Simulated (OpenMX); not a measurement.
# W (Im-3m) in OpenMX: equation of state

How stiff is W in PBE, and what volume does it want? The cell is scaled to several volumes.

All numbers are computed with OpenMX 3.8.5; they aren't measurements. Logs are shortened: lines on timing, memory, paths and dates and some standing lists are left out, and cuts for length are marked.

## 1. Starting point

Symmetry: Im-3m, No. 229, cubic system. Conventional cell: a = 3.165 Å, b = 3.165 Å, c = 3.165 Å, α = 90.00°, β = 90.00°, γ = 90.00°. Around W (site symmetry m-3m) lie 8 W at 2.74 Å.

## 2. Single point, PBE, 15.53 Å³/atom (volume scaled by 0.98)

The input, W.dat:

```
System.CurrrentDirectory             ./
System.Name                          W
DATA.PATH                            ./DFT_DATA13
level.of.stdout                      1
level.of.fileout                     0
Species.Number                       1
<Definition.of.Atomic.Species
  W   W7.0-s3p2d2f1          W_PBE13
Definition.of.Atomic.Species>

Atoms.Number                         1
Atoms.SpeciesAndCoordinates.Unit     FRAC
<Atoms.SpeciesAndCoordinates
    1  W     0.0000000000    0.0000000000    0.0000000000   6.000  6.000
Atoms.SpeciesAndCoordinates>

Atoms.UnitVectors.Unit               Ang
<Atoms.UnitVectors
    -1.5717249149    1.5717249149    1.5717249149
     1.5717249149   -1.5717249149    1.5717249149
     1.5717249149    1.5717249149   -1.5717249149
Atoms.UnitVectors>

scf.XcType                           GGA-PBE
scf.SpinPolarization                 off
scf.ElectronicTemperature            580.226
scf.maxIter                          100
scf.EigenvalueSolver                 band
scf.Kgrid                            13 13 13
scf.Mixing.Type                      rmm-diisk
scf.Init.Mixing.Weight               0.05
scf.Min.Mixing.Weight                0.001
scf.Max.Mixing.Weight                0.3
scf.Mixing.History                   25
scf.Mixing.StartPulay                8
scf.criterion                        1.0e-8
MD.Type                              nomd
scf.Ngrid                            27 27 27
scf.energycutoff                     400.0
```

Potentials or basis: OpenMX 2013 PBE set, W7.0-s3p2d2f1, fixed grid of 27 × 27 × 27 points.

The run is started by

```console
openmx W.dat -nt 1 > W.std
```

W.out:

```text
Required cutoff energy (Ryd) for 3D-grids = 407.7994
      Used cutoff energy (Ryd) for 3D-grids = 407.7994, 407.7994, 407.7994
  Num. of grids of a-, b-, and c-axes = 27, 27, 27

  Num.Grid1.    27
  Num.Grid2.    27
  Num.Grid3.    27

  Cell_Volume =    104.805991657550 (Bohr^3)
  GridVol     =      0.005324696015 (Bohr^3)
  Cell vectors (bohr) of the grid cell (gtv)
    gtv_a = -0.110004793281,  0.110004793281,  0.110004793281
    gtv_b =  0.110004793281, -0.110004793281,  0.110004793281
    gtv_c =  0.110004793281,  0.110004793281, -0.110004793281
    |gtv_a| =  0.190533891039
    |gtv_b| =  0.190533891039
    |gtv_c| =  0.190533891039

***********************************************************

***********************************************************
                  SCF history at MD= 1
***********************************************************

   SCF=   1  NormRD=  1.000000000000  Uele= -11.523379997887
   SCF=   2  NormRD=  0.600056309039  Uele= -11.546671857117
   SCF=   3  NormRD=  0.540398457318  Uele= -11.578566946440
   SCF=   4  NormRD=  0.337532777750  Uele= -11.687145274914
   SCF=   5  NormRD=  0.216719419101  Uele= -11.748149331925
   SCF=   6  NormRD=  0.142852815998  Uele= -11.782321209028
   SCF=   7  NormRD=  0.096241126822  Uele= -11.801442296889
   SCF=   8  NormRD=  0.065900181348  Uele= -11.812147746918
   SCF=   9  NormRD=  0.003955969644  Uele= -11.826451933028
   SCF=  10  NormRD=  0.000120172891  Uele= -11.826028687168
   SCF=  11  NormRD=  0.000003924463  Uele= -11.826035065723
   SCF=  12  NormRD=  0.000001099450  Uele= -11.826032491842
   SCF=  13  NormRD=  0.000000245236  Uele= -11.826032918432
   SCF=  14  NormRD=  0.000000114252  Uele= -11.826032986746
   SCF=  15  NormRD=  0.000000007546  Uele= -11.826033042887
   SCF=  16  NormRD=  0.000000000150  Uele= -11.826033046778

***********************************************************
        Total energy (Hartree) at MD = 1
***********************************************************

  Uele.        -11.826033046778

  Ukin.         17.920178981130
  UH0.        -854.962760103755
  UH1.           0.008373223685
  Una.         -19.967433137301
  Unl.          -0.347533348444
  Uxc0.         -7.725662292064
  Uxc1.         -7.725662292064
  Ucore.       818.865092176015
  Uhub.          0.000000000000
  Ucs.           0.000000000000
  Uzs.           0.000000000000
  Uzo.           0.000000000000
  Uef.           0.000000000000
  UvdW           0.000000000000
  Utot.        -53.935406792798

  Note:
[... 19 lines left out ...]
  (see also PRB 72, 045121(2005) for the energy contributions)

  Chemical potential (Hartree)      -0.225583294994

***********************************************************
           Eigenvalues (Hartree) of SCF KS-eq.
***********************************************************

   Chemical Potential (Hatree) =  -0.22558329499354
   Number of States            =  11.99999999999999
   Eigenvalues
              Up-spin           Down-spin

   kloop=0
   k1=  -0.46154 k2=  -0.46154 k3=  -0.46154

    1   -1.63212966647647  -1.63212966647647
    2   -1.63212953512703  -1.63212953512703
    3   -1.62795275929490  -1.62795275929490
    4   -0.43641531720910  -0.43641531720910
    5   -0.43641518428646  -0.43641518428646
    6   -0.12127859395642  -0.12127859395642
    7   -0.05332569409070  -0.05332569409070
    8   -0.05332381882087  -0.05332381882087
    9    0.11812588155297   0.11812588155297
   10    0.11812837168839   0.11812837168839
   11    0.12590703239148   0.12590703239148
   12    0.55258071568802   0.55258071568802
   13    0.66885941582167   0.66885941582167
   14    0.66885977644214   0.66885977644214
   [... 12 higher levels ...]

   kloop=1
   k1=  -0.46154 k2=  -0.46154 k3=  -0.38461

    1   -1.63428513952965  -1.63428513952965
    2   -1.62949040154433  -1.62949040154433
    3   -1.62152714128707  -1.62152714128707
    4   -0.42007525146375  -0.42007525146375
    5   -0.41269472509247  -0.41269472509247
    6   -0.20390413614522  -0.20390413614522
    7   -0.11890142485978  -0.11890142485978
    8   -0.04810881003477  -0.04810881003477
    9    0.11161133126822   0.11161133126822
   10    0.13612325069408   0.13612325069408
   11    0.20180548478072   0.20180548478072
   12    0.59275406976369   0.59275406976369
   13    0.61869852834119   0.61869852834119
   14    0.67856429532128   0.67856429532128
   [... 12 higher levels ...]

   [... 1096 further k-points ...]

   kloop=1098
   k1=   0.00000 k2=  -0.00000 k3=   0.00000

    1   -1.59501423106799  -1.59501423106799
    2   -1.59501418899956  -1.59501418899956
    3   -1.59494467367988  -1.59494467367988
    4   -0.58356955120241  -0.58356955120241
    5   -0.27387358606314  -0.27387358606314
    6   -0.27286418301027  -0.27286418301027
    7   -0.27286412692692  -0.27286412692692
    8   -0.13998540589695  -0.13998540589695
    9   -0.13998540300764  -0.13998540300764
   10    0.29294231307737   0.29294231307737
   11    0.29294235844719   0.29294235844719
   12    0.29298675485786   0.29298675485786
   13    1.00864983825398   1.00864983825398
   14    1.00881077654877   1.00881077654877
   [... 12 higher levels ...]

***********************************************************
                   Mulliken populations
***********************************************************

  Total spin moment (muB)   0.000000000

                    Up spin      Down spin     Sum           Diff
      1    W      6.000000000  6.000000000  12.000000000   0.000000000

 Sum of MulP: up   =     6.00000 down          =     6.00000
              total=    12.00000 ideal(neutral)=    12.00000

  Decomposed Mulliken populations

    1    W          Up spin      Down spin     Sum           Diff
            multiple
  s           0    0.319363750  0.319363750   0.638727500   0.000000000
   sum over m      0.319363750  0.319363750   0.638727500   0.000000000
  s           1    0.004294878  0.004294878   0.008589755   0.000000000
   sum over m      0.004294878  0.004294878   0.008589755   0.000000000
  s           2   -0.000563513 -0.000563513  -0.001127025   0.000000000
   sum over m     -0.000563513 -0.000563513  -0.001127025   0.000000000
   sum over m+mul  0.323095115  0.323095115   0.646190230   0.000000000
  px          0    0.991675870  0.991675870   1.983351741   0.000000000
  py          0    0.991675871  0.991675871   1.983351742   0.000000000
  pz          0    0.991675869  0.991675869   1.983351738   0.000000000
   sum over m      2.975027610  2.975027610   5.950055221   0.000000000
  px          1    0.134144562  0.134144562   0.268289124   0.000000000
  py          1    0.134144570  0.134144570   0.268289140   0.000000000
  pz          1    0.134144564  0.134144564   0.268289128   0.000000000
   sum over m      0.402433696  0.402433696   0.804867392   0.000000000
   sum over m+mul  3.377461306  3.377461306   6.754922612   0.000000000
  d3z^2-r^2   0    0.373044453  0.373044453   0.746088906   0.000000000
  dx^2-y^2    0    0.373044450  0.373044450   0.746088899   0.000000000
  dxy         0    0.504247214  0.504247214   1.008494427   0.000000000
  dxz         0    0.504247163  0.504247163   1.008494326   0.000000000
  dyz         0    0.504247185  0.504247185   1.008494369   0.000000000
   sum over m      2.258830464  2.258830464   4.517660927   0.000000000
  d3z^2-r^2   1   -0.034357620 -0.034357620  -0.068715239   0.000000000
  dx^2-y^2    1   -0.034357646 -0.034357646  -0.068715291   0.000000000
  dxy         1   -0.021865957 -0.021865957  -0.043731914   0.000000000
  dxz         1   -0.021865985 -0.021865985  -0.043731969   0.000000000
  dyz         1   -0.021865973 -0.021865973  -0.043731947   0.000000000
   sum over m     -0.134313180 -0.134313180  -0.268626360   0.000000000
   sum over m+mul  2.124517283  2.124517283   4.249034567   0.000000000
  f5z^2-3r^2  0    0.016933628  0.016933628   0.033867256   0.000000000
  f5xz^2-xr^2 0    0.030174468  0.030174468   0.060348936   0.000000000
  f5yz^2-yr^2 0    0.030174486  0.030174486   0.060348972   0.000000000
  fzx^2-zy^2  0    0.038118957  0.038118957   0.076237915   0.000000000
  fxyz        0    0.009768533  0.009768533   0.019537067   0.000000000
  fx^3-3*xy^2 0    0.024878108  0.024878108   0.049756216   0.000000000
  f3yx^2-y^3  0    0.024878114  0.024878114   0.049756229   0.000000000
   sum over m      0.174926295  0.174926295   0.349852591   0.000000000
   sum over m+mul  0.174926295  0.174926295   0.349852591   0.000000000

***********************************************************
       xyz-coordinates (Ang) and forces (Hartree/Bohr)
***********************************************************

<coordinates.forces
  1
    1     W     0.00000   0.00000   0.00000   0.000000000000  0.000000000000  0.000000000000
coordinates.forces>

***********************************************************
       Fractional coordinates of the final structure
***********************************************************

     1      W     0.00000000000000   0.00000000000000   0.00000000000000
```

It took 81 s on 1 thread of Arm Neoverse V2, shared host; peak memory 0.55 GiB.

Results:

```yaml
Free_energy: -1467.6589 eV
Band_gap_on_the_k_mesh: none (metal or under the smearing width)
```

Caveat: the basis of atomic orbitals isn't converged, which shifts pressures, moduli and gaps.

## 3. Single point, PBE, 16.16 Å³/atom (volume scaled by 1.02)

W.dat, as its differences from that of step 2:

```diff
@@ -18,5 +18,5 @@
 <Atoms.UnitVectors
-    -1.5717249149    1.5717249149    1.5717249149
-     1.5717249149   -1.5717249149    1.5717249149
-     1.5717249149    1.5717249149   -1.5717249149
+    -1.5928244114    1.5928244114    1.5928244114
+     1.5928244114   -1.5928244114    1.5928244114
+     1.5928244114    1.5928244114   -1.5928244114
 Atoms.UnitVectors>
```

Potentials or basis: OpenMX 2013 PBE set, W7.0-s3p2d2f1, fixed grid of 27 × 27 × 27 points.

The run is started by

```console
openmx W.dat -nt 1 > W.std
```

Run time: 80 s. Hardware: 1 thread of Arm Neoverse V2, shared host; peak memory 0.54 GiB.

The run converged. Its results:

```yaml
Free_energy: -1467.6839 eV
Band_gap_on_the_k_mesh: none (metal or under the smearing width)
```

Caveat: the basis of atomic orbitals isn't converged, which shifts pressures, moduli and gaps.

[end of part 1 of 2]
